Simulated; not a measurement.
# CrAgO2 (R-3m): further runs, part 2 of 2

Earlier steps stand in the parts before.

### Step 8. Single point, LDA, collinear spin, ferromagnetic start, 11.90 Å³/atom

File input.yaml:

```yaml
crystal:
  lattice:
    - [1.4925, 0.8616952768, 6.17]
    - [-1.4925, 0.8616952768, 6.17]
    - [0.0, -1.7233905535, 6.17]
  atoms:
    - { symbol: Ag, position: [0.0, 0.0, 0.0] }
    - { symbol: Cr, position: [0.5, 0.5, 0.5], spin: 3.0 }
    - { symbol: O, position: [0.8881, 0.8881, 0.8881] }
    - { symbol: O, position: [0.1119, 0.1119, 0.1119] }
kpoints:
  mp_grid: { grid: [10, 10, 10] }
scf:
  occupations: { method: fermi_dirac, width: 0.05 }
hamiltonian:
  xc: lda
  pseudopotentials: { kind: all_electron, lapw: { basis_error: 0.002 } }
magnetization:
  spin_polarized: true
output:
  forces: true
  stress: true
  eigenvalues: true
```

The run is started by

```console
> dft run input.yaml --threads 4 --pin off --max-ram 12288MiB --backend cpu --events-out ev --progress --plain --runs-dir out
```

It took 61 s on 4 threads of Intel Xeon at 2.70GHz, shared host; peak memory 1.4 GiB.

It converged, with:

```yaml
Free_energy: -177137.7823 eV
Pressure: -9.6 GPa
Largest_force: 0.764 eV/Å
Band_gap_on_the_k_mesh: 0.34 eV, indirect (least direct gap 0.67 eV)
Net_moment: 3.00 μB per cell
Absolute_moment: 3.06 μB per cell
Site_moments: Ag +0.03; Cr +2.64; O +0.01 μB
```

Caveat: a cell with one magnetic atom can't hold antiferromagnetic order, which such compounds often take.

### Step 9. Single point, LDA, collinear spin, ferromagnetic start, 12.14 Å³/atom (volume scaled by 1.02)

input.yaml: that of step 8 with these lines changed.

```diff
@@ -2,5 +2,5 @@
   lattice:
-    - [1.4925, 0.8616952768, 6.17]
-    - [-1.4925, 0.8616952768, 6.17]
-    - [0.0, -1.7233905535, 6.17]
+    - [1.502384394, 0.8674020343, 6.210862118]
+    - [-1.502384394, 0.8674020343, 6.210862118]
+    - [0.0, -1.7348040686, 6.210862118]
   atoms:
```

Potentials or basis: all-electron LAPW, scalar-relativistic.

The run is started by

```console
> dft run input.yaml --threads 4 --pin off --max-ram 12288MiB --backend cpu --events-out ev --progress --plain --runs-dir out
```

Wall time 59 s (4 threads of Intel Xeon at 2.70GHz, shared host); peak memory 1.3 GiB.

Results (log left out):

- Free energy: -177137.7163 eV
- Pressure: -12.5 GPa
- Largest force: 0.835 eV/Å
- Band gap on the k mesh: 0.34 eV, indirect (least direct gap 0.65 eV)
- Net moment: 3.00 μB per cell
- Absolute moment: 3.07 μB per cell
- Site moments: Ag +0.03; Cr +2.66; O +0.00 μB

Caveat: a cell with one magnetic atom can't hold antiferromagnetic order, which such compounds often take.

### Step 10. Single point, LDA, collinear spin, ferromagnetic start, 12.38 Å³/atom (volume scaled by 1.04)

input.yaml: that of step 9 with these lines changed.

```diff
@@ -2,5 +2,5 @@
   lattice:
-    - [1.502384394, 0.8674020343, 6.210862118]
-    - [-1.502384394, 0.8674020343, 6.210862118]
-    - [0.0, -1.7348040686, 6.210862118]
+    - [1.5121404102, 0.8730346729, 6.2511935216]
+    - [-1.5121404102, 0.8730346729, 6.2511935216]
+    - [0.0, -1.7460693457, 6.2511935216]
   atoms:
```

The run is started by

```console
> dft run input.yaml --threads 4 --pin off --max-ram 12288MiB --backend cpu --events-out ev --progress --plain --runs-dir out
```

Wall time 55 s (4 threads of Intel Xeon at 2.70GHz, shared host); peak memory 1.3 GiB.

The run converged. Its results:

- Free energy: -177137.6339 eV
- Pressure: -15.1 GPa
- Largest force: 0.900 eV/Å
- Band gap on the k mesh: 0.34 eV, indirect (least direct gap 0.63 eV)
- Net moment: 3.00 μB per cell
- Absolute moment: 3.09 μB per cell
- Site moments: Ag +0.03; Cr +2.68; O -0.00 μB

Caveat: a cell with one magnetic atom can't hold antiferromagnetic order, which such compounds often take.

### Step 11. Single point, LDA, collinear spin, ferromagnetic start, 12.62 Å³/atom (volume scaled by 1.06)

input.yaml: that of step 10 with these lines changed.

```diff
@@ -2,5 +2,5 @@
   lattice:
-    - [1.5121404102, 0.8730346729, 6.2511935216]
-    - [-1.5121404102, 0.8730346729, 6.2511935216]
-    - [0.0, -1.7460693457, 6.2511935216]
+    - [1.5217721375, 0.8785955532, 6.2910111143]
+    - [-1.5217721375, 0.8785955532, 6.2910111143]
+    - [0.0, -1.7571911064, 6.2910111143]
   atoms:
```

The run is started by

```console
> dft run input.yaml --threads 4 --pin off --max-ram 12288MiB --backend cpu --events-out ev --progress --plain --runs-dir out
```

Run time: 48 s. Hardware: 4 threads of Intel Xeon at 2.70GHz, shared host; peak memory 1.3 GiB.

Results (log left out):

* Free energy: -177137.5371 eV
* Pressure: -17.4 GPa
* Largest force: 0.960 eV/Å
* Band gap on the k mesh: 0.34 eV, indirect (least direct gap 0.61 eV)
* Net moment: 3.00 μB per cell
* Absolute moment: 3.10 μB per cell
* Site moments: Ag +0.03; Cr +2.69; O -0.01 μB

Caveat: a cell with one magnetic atom can't hold antiferromagnetic order, which such compounds often take.

### Step 12. Equation of state, LDA, collinear spin, ferromagnetic start

Potentials or basis: all-electron LAPW, scalar-relativistic.

No new run: the results of the series are fitted here.

Results:

```
Equilibrium volume                        : 11.27 Å³/atom
Bulk modulus at fixed shape and positions : 201 GPa
Pressure derivative of the bulk modulus   : 4.7
```

Energy against volume, from the lowest point:
```
volume (Å³/atom)  energy (meV/atom)
          11.189               0.00
          11.427               0.88
          11.665               7.60
          11.903              19.52
          12.141              36.04
          12.379              56.63
          12.617              80.82
```

Caveat: the cell was scaled at fixed shape and fractional positions, which overstates the stiffness of a crystal with free parameters, most of all of layers and chains.

### Step 13. Overview

| task | level | cutoff (eV) | gap on the mesh (eV) | pressure (GPa) | moment (μB) | largest force (eV/Å) |
| --- | --- | --- | --- | --- | --- | --- |
| band structure | LDA | 373 | 0.34 | -9.6 | 3.00 | 0.76 |
| band structure | PBEsol | 373 | 0.51 | -3.4 | 3.00 | 0.67 |
| band structure | r2SCAN | 373 | 1.46 | 0.1 | 3.00 | 0.57 |
| equation of state | LDA | - | - | - | - | - |

Alike in all rows: potentials or basis all-electron LAPW, scalar-relativistic; spin collinear, ferromagnetic start; cell as given; k mesh 10 × 10 × 10; smearing fermi-dirac 0.05 eV; basis error allowed 0.002 eV/atom.

On the cell as given the gap runs from 0.34 eV (LDA) to 1.46 eV (r2SCAN). The pressure there spans -9.6 GPa (LDA) to 0.1 GPa (r2SCAN); a positive pressure means that this level wants a larger cell, a negative one a smaller.

Caveats: a cell with one magnetic atom can't hold antiferromagnetic order, which such compounds often take (some runs); the cell was scaled at fixed shape and fractional positions, which overstates the stiffness of a crystal with free parameters, most of all of layers and chains (some runs).

Compare energies only between runs with the same functional and basis.
